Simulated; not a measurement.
Runs of the program on InAg3. Symmetry: Pm-3m, No. 221, cubic system. The conventional cell has a = 4.144 Å, b = 4.144 Å, c = 4.144 Å, α = 90.00°, β = 90.00°, γ = 90.00°. In (site symmetry m-3m) is surrounded by 12 Ag at 2.93 Å. Ag (site symmetry 4/mmm) is surrounded by 4 In at 2.93 Å and 8 Ag at 2.93 Å.

| task | level | cutoff (eV) | basis error allowed | pressure (GPa) |
| --- | --- | --- | --- | --- |
| band structure | PBEsol | 216 | 0.002 eV/atom | -0.4 |
| band structure | LDA | 216 | 0.002 eV/atom | -4.6 |
| band structure | r2SCAN | 216 | 0.002 eV/atom | (a) |
| single point | PBEsol | 233 | 0.001 eV/atom | -0.4 |

Alike in all rows: potentials or basis all-electron LAPW, scalar-relativistic; no spin polarisation; cell as given; k mesh 7 × 7 × 7; smearing fermi-dirac 0.05 eV.

Estimate the missing entries.

(a) 3.0.

Not every run made on this cell is shown here.

Run times: 4 timed runs behind this (inputs of 4 atoms) took 12 to 35 s of wall time each, on 2 threads of Arm Neoverse N1 or Arm Neoverse V2. The hosts were shared, and the program was a development build.
